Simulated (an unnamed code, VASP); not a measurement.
Ti2B: VASP beside the unnamed code

```
CELL_PARAMETERS angstrom
-2.82907 2.82907 2.36827
2.82907 -2.82907 2.36827
2.82907 2.82907 -2.36827
ATOMIC_POSITIONS crystal
Ti 0.14817 0.32525 0.50197
Ti 0.82852 0.65052 0.49905
Ti 0.33431 0.82476 0.16499
Ti 0.66358 0.16634 0.83366
B 0.24874 0.24725 0.99430
B 0.74978 0.74750 0.98854
```

Change from the starting cell: atoms moved at random, drawn with an rms of 0.05 Å.

Alike in both runs: task single point; functional PBE; k mesh 7 × 7 × 7; occupations fermi-dirac, width 0.05 eV; no spin polarisation.

|  | VASP | unnamed code |
| --- | --- | --- |
| version | VASP 6.6.1 | unnamed code |
| potentials or method | VASP PAW PBE potentials, release 64 (Ti_sv, B) | unnamed-code PAW |
| plane-wave cutoff (eV) | 520 | 420 |
| valence electrons in the cell | 54 | 54 |

VASP gave:

* gap on the k mesh at the Fermi level (eV): none
* pressure (GPa): 0.7
* largest component of the traceless stress (GPa): 0.23
* rms of the force components (eV/Å): 0.245

Problem. Which values does the unnamed code return?

Solution. gap on the k mesh at the Fermi level (eV): none; pressure (GPa): 0.8; largest component of the traceless stress (GPa): 0.25; rms of the force components (eV/Å): 0.245.

Atom by atom the forces differ by 0.001 eV/Å (rms over components). A gap of «none» marks a metal or a gap that the smearing closes.

Cost of the runs:

|  | VASP | unnamed code |
| --- | --- | --- |
| wall time | not given | 18 s |
| run on | 1 core | 2 threads |
| processor | Intel Xeon Platinum 8259CL (Skylake/Cascade Lake) | Arm Neoverse V2 |
| launch command | `mpirun -np 1 vasp_std > vasp.out` | `dft run input.yaml --threads 2 --pin off --max-ram 5120MiB --backend cpu --events-out ev --progress --plain --runs-dir out` |

Each time is that of a single run on a host shared with other jobs, which can slow it. A run may also have computed things that aren't shown. The unnamed code was a development build. These times show the scale of the cost.
